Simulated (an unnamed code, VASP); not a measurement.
## CoH: VASP beside the unnamed code

run.py

```python
from ase.calculators.vasp import Vasp
from ase.dft.bandgap import bandgap
from ase.spacegroup import crystal

atoms = crystal(
    ['Co', 'H'],
    basis=[[0.0, 0.0, 0.0], [0.5, 0.0, 0.0]],
    spacegroup=225,
    setting=1,
    cellpar=[3.68592342, 3.68592342, 3.68592342, 90.0, 90.0, 90.0],
    primitive_cell=True,
)
atoms.set_initial_magnetic_moments([2.0, 0.0])
calc = Vasp(
    directory='calc',
    xc='pbe',
    pp='PBE',
    setups='materialsproject',
    prec='Accurate',
    encut=520,
    ediff=1e-07,
    ismear=0,
    sigma=0.05,
    lreal=False,
    lasph=True,
    nelm=100,
    algo='Fast',
    isif=2,
    lwave=False,
    lcharg=False,
    ispin=2,
    lorbit=11,
    lmaxmix=4,
    kpts=[12, 12, 12],
    gamma=True,
    nbands=16,
)
atoms.calc = calc

print('energy (eV):', atoms.get_potential_energy())
print('free energy (eV):', atoms.get_potential_energy(force_consistent=True))
print('forces (eV/A):')
print(atoms.get_forces())
print('stress (eV/A^3, Voigt):', atoms.get_stress())
print('Fermi level (eV):', calc.get_fermi_level())
print('moment (muB):', atoms.get_magnetic_moment())
print('site moments (muB):', atoms.get_magnetic_moments())
gap, top, bottom = bandgap(calc)
print('band gap (eV):', gap, 'from (spin, k, band)', top, 'to', bottom)
```

File input.yaml:

```yaml
crystal:
  lattice:
    - [0.0, 1.84296171, 1.84296171]
    - [1.84296171, 0.0, 1.84296171]
    - [1.84296171, 1.84296171, 0.0]
  atoms:
    - { symbol: Co, position: [0.0, 0.0, 0.0], spin: 2.0 }
    - { symbol: H, position: [0.5, 0.5, 0.5] }
hamiltonian:
  xc: pbe
  pseudopotentials: { kind: paw }
magnetization:
  spin_polarized: true
kpoints:
  mp_grid: { grid: [12, 12, 12] }
scf:
  occupations: { method: gaussian, width: 0.05 }
output:
  forces: true
  stress: true
  eigenvalues: true
  write_density: true
  write_potential: true
  elf: true
  volumetric_format: npy
```

The cell comes from a database or a generator and needn't be the stable form of this composition.

Alike in both runs: task single point; functional PBE; k mesh 12 × 12 × 12; occupations gaussian, width 0.05 eV; collinear spin, ferromagnetic start.

```csv
,VASP,unnamed code
version,VASP 6.6.1,unnamed code
potentials or method,"VASP PAW PBE potentials, release 64 (Co, H)",unnamed-code PAW
plane-wave cutoff (eV),520,420
valence electrons in the cell,10,18
```

```csv
,VASP,unnamed code,unnamed code less VASP
gap on the k mesh at the Fermi level (eV),none,none,-
pressure (GPa),2.2,2.6,+0.45
net moment per atom (μB),0.58,0.58,+0.002
size of the moment on the site where the two differ most (μB),1.19,1.16,-0.034
```

Site moments also hang on the region over which each program counts them. A gap of «none» marks a metal or a gap that the smearing closes. The two sets of potentials don't hold the same shells in valence.

Caveats: the pressure holds a Pulay correction of +0.3 GPa for the finite cutoff (unnamed code).

Run times:

- unnamed code: 3.5 s of wall time on 1 thread of an Intel Xeon at 2.3 GHz, started by `dft run input.yaml --threads 1 --pin off --max-ram 3584MiB --backend cpu --events-out ev --progress --plain --runs-dir out`.

Each time is that of a single run on a host shared with other jobs, which can slow it. A time includes anything else that the run computed. The unnamed code was a development build.
